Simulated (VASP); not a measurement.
Wanted: the native input for a VASP 6.6.1 run.

- Task: single point
- Functional: PBE
- Potentials or basis: VASP PAW PBE potentials, release 64 (Mn_pv, O, H)
- Cutoff: 520 eV
- k mesh: 9 × 9 × 6
- Occupations: fermi-dirac, width 0.05 eV
- Spin: collinear spin, ferromagnetic start
- Starting moments: [4.0, 0.0, 0.0, 0.0, 0.0] μB
- Further INCAR settings: ALGO = Normal; EDIFF = 1e-07; NBANDS = 26

The structure of MnH2O2 (Pyrochroite) lies in POSCAR:

```
MnH2O2
1.0
    3.2500000000      0.0000000000      0.0000000000
   -1.6250000000      2.8145825623      0.0000000000
    0.0000000000      0.0000000000      4.4800000000
Mn O H
1 2 2
Direct
    0.0000000000      0.0000000000      0.0000000000
    0.6666666667      0.3333333333      0.7740000000
    0.3333333333      0.6666666667      0.2260000000
    0.6666666667      0.3333333333      0.5540000000
    0.3333333333      0.6666666667      0.4460000000
```

One way to write it, as run:

INCAR

```
PREC     = Accurate       # precision mode
ENCUT    = 520            # plane-wave cutoff, eV
EDIFF    = 1E-7           # SCF threshold, eV
ISMEAR   = -1             # smearing method
SIGMA    = 0.05           # smearing width, eV
LREAL    = F              # projectors in reciprocal space
LASPH    = T              # aspherical terms in the spheres
NELM     = 120            # most SCF steps
ALGO     = Normal         # electronic algorithm
ISIF     = 2              # what is computed and relaxed
LWAVE    = F              # write WAVECAR
LCHARG   = F              # write CHGCAR
ISPIN    = 2              # spin polarisation
MAGMOM   = 4 0 0 0 0      # initial moments
LORBIT   = 11             # projections on sites
LMAXMIX  = 4              # l up to which the mixer works
GGA      = PE             # functional
NBANDS   = 26             # bands
```

KPOINTS

```
Automatic mesh
0
Gamma
  9 9 6
```

Potentials or basis: VASP PAW PBE potentials, release 64 (Mn_pv, O, H).

Launch:

```sh
$ cat potpaw_PBE.64/Mn_pv/POTCAR potpaw_PBE.64/O/POTCAR potpaw_PBE.64/H/POTCAR > POTCAR
$ mpirun -np 1 vasp_std > vasp.out
```

It gave:

The pressure is 11.1 GPa, the largest force is 1.264 eV/Å and the band gap on the k mesh is 0.29 eV, indirect (least direct gap 0.47 eV). The net moment is 5.00 μB per cell, the site moments are Mn +4.48; O +0.10; H +0.01 μB and the valence electrons inside the program's atomic spheres are Mn 11.39; O 5.13; H 0.72.

Caveat: an odd mesh through Γ misses points on the zone boundary, where band edges often lie; a cell with one magnetic atom can't hold antiferromagnetic order, which such compounds often take; forces of over 1 eV/Å show positions far from the minimum, so gaps and moduli don't describe the material at rest.

Run time: 62 s on 1 thread of AMD EPYC 9R45 (Zen 5) (shared host), peak memory 0.2 GiB.
